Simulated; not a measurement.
Cs₂TiSi₆O₁₅: what each run costs

Cell: 48 atoms, space group C2/c, a = 7.672 Å, b = 7.672 Å, c = 15.232 Å, α = 106.07°, β = 106.07°, γ = 57.98°.

All runs are DFT with the program on 1 thread of Intel Xeon Platinum 8488C (Sapphire Rapids) (x86_64; 16 cores open to the job, memory cap 3.0 GiB, no GPU), a shared host.

(1) Rank the runs by wall time, shortest first.
A. single point, PBE, 300 eV, 3×3×2 k-points, smearing 0.02 eV
B. single point, PBE, 420 eV, 3×3×2 k-points, smearing 0.02 eV
C. single point, r2SCAN, 500 eV, 3×3×2 k-points, smearing 0.02 eV

Results:

(1) A (65 s, 1.3 GiB), B (2 min, 1.8 GiB), C (3.2 min, 2.7 GiB).
